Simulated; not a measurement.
**Al9Co2: a trial structure relaxed**

Aim: relax Al9Co2 from this start, structure listed in a database for this formula (P2_1/c, No. 14), and see where it ends.

Program: an electronic-structure code. Level of theory: DFT PBE, scalar-relativistic, plane waves, PAW. These are calculated values, not measurements.

**1. The system as given**

Symmetry: P2_1/c, No. 14, monoclinic system. The conventional cell has a = 6.141 Å, b = 6.229 Å, c = 8.456 Å, α = 90.00°, β = 95.18°, γ = 90.00°. Al (site symmetry -1) is surrounded by 2 Co at 2.36 Å and 8 Al at 2.67 to 2.75 Å. Al (site symmetry 1) has 2 Co at 2.41 to 2.46 Å and 8 Al at 2.68 to 3.05 Å as nearest neighbours. Around Al (site symmetry 1) lie 2 Co at 2.42 to 2.44 Å and 8 Al at 2.67 to 2.99 Å. Around Al (site symmetry 1) lie 2 Co at 2.46 to 2.49 Å and 10 Al at 2.68 to 2.91 Å. Al (site symmetry 1) is surrounded by 2 Co at 2.44 to 2.48 Å and 10 Al at 2.73 to 3.05 Å. Co (site symmetry 1) has 9 Al at 2.36 to 2.49 Å as nearest neighbours.

Structure file:

```cif
data_structure
_symmetry_space_group_name_H-M 'P2_1/c'
_symmetry_Int_Tables_number 14
_cell_length_a 6.1413
_cell_length_b 6.2288
_cell_length_c 8.4557
_cell_angle_alpha 90.000
_cell_angle_beta 95.182
_cell_angle_gamma 90.000
_cell_volume 322.13
loop_
_atom_site_label
_atom_site_type_symbol
_atom_site_symmetry_multiplicity
_atom_site_Wyckoff_symbol
_atom_site_fract_x
_atom_site_fract_y
_atom_site_fract_z
_atom_site_occupancy
Al1 Al 2 d 0.50000 0.00000 0.50000 1
Al2 Al 4 e 0.09327 0.03712 0.23333 1
Al3 Al 4 e 0.41238 0.71130 0.26951 1
Al4 Al 4 e 0.10932 0.80816 0.50289 1
Al5 Al 4 e 0.28495 0.38641 0.45695 1
Co1 Co 4 e 0.23605 0.38258 0.16678 1
```

(A quick probe on a coarse mesh, which set the mesh and smearing, is not shown.)

**3. Full relaxation**

The input, input.yaml:

```yaml
crystal:
  lattice:
    - [6.1412529554, 0.0, 0.0]
    - [0.0, 6.2288009705, 0.0]
    - [-0.7636892302, 0.0, 8.4211795204]
  atoms:
    - { symbol: Al, position: [0.5, 0.0, 0.5] }
    - { symbol: Al, position: [0.5, 0.5, 0.0] }
    - { symbol: Al, position: [0.09326752, 0.03711818, 0.23333013] }
    - { symbol: Al, position: [0.90673248, 0.53711818, 0.26666987] }
    - { symbol: Al, position: [0.90673248, 0.96288182, 0.76666987] }
    - { symbol: Al, position: [0.09326752, 0.46288182, 0.73333013] }
    - { symbol: Al, position: [0.41237503, 0.71129564, 0.26950934] }
    - { symbol: Al, position: [0.58762497, 0.21129564, 0.23049066] }
    - { symbol: Al, position: [0.58762497, 0.28870436, 0.73049066] }
    - { symbol: Al, position: [0.41237503, 0.78870436, 0.76950934] }
    - { symbol: Al, position: [0.10931618, 0.80816181, 0.50289195] }
    - { symbol: Al, position: [0.89068382, 0.30816181, 0.99710805] }
    - { symbol: Al, position: [0.89068382, 0.19183819, 0.49710805] }
    - { symbol: Al, position: [0.10931618, 0.69183819, 0.00289195] }
    - { symbol: Al, position: [0.28495346, 0.38641187, 0.45695272] }
    - { symbol: Al, position: [0.71504654, 0.88641187, 0.04304728] }
    - { symbol: Al, position: [0.71504654, 0.61358813, 0.54304728] }
    - { symbol: Al, position: [0.28495346, 0.11358813, 0.95695272] }
    - { symbol: Co, position: [0.23605173, 0.38257533, 0.16678283] }
    - { symbol: Co, position: [0.76394827, 0.88257533, 0.33321717] }
    - { symbol: Co, position: [0.76394827, 0.61742467, 0.83321717] }
    - { symbol: Co, position: [0.23605173, 0.11742467, 0.66678283] }
basis:
  ecutwfc: 420
kpoints:
  mp_grid: { grid: [6, 6, 6] }
hamiltonian:
  xc: pbe
scf:
  occupations: { method: gaussian, width: 0.1 }
output:
  forces: true
  stress: true
  eigenvalues: true
relax:
  adjacent_minimum: "off"
  f_tol: 0.01
  max_steps: 80
  cell: { stress_tol: 0.05 }
```

On the command line:

```
$ dft run input.yaml --threads 4 --pin off --max-ram 10240MiB --backend cpu --events-out ev --progress --plain --runs-dir out
```

**Question.** What will these runs give?

The runs gave:

Formation energies count from the elements, computed with the same settings in runs not shown here.

```
                          quantity                                                                      value
                              cell  a = 6.196 Å, b = 6.284 Å, c = 8.552 Å, α = 90.00°, β = 94.98°, γ = 90.00°
                       space group                                                            P2_1/c (No. 14)
                            volume                                                              15.08 Å³/atom
                   gap on the mesh                                                               none (metal)
formation energy from the elements                                                             -0.323 eV/atom
```

What this shows: The space group stayed P2_1/c, and from the first guess the volume went from 14.64 to 15.08 Å³/atom. With -0.32 eV/atom it lies under the elements, which doesn't yet make it stable against other compounds of them. A spin-polarised run here lost its starting moments, which speaks against magnetism, though one start doesn't rule it out.

Wall times with 22 atoms in the input: PBE single point, 30 s; PBE cell relaxation, 4.1 min. They ran on 4 threads of Arm Neoverse V2. The times give a sense of scale, and aren't a controlled comparison. The hosts were shared with other jobs. The program was a development build.
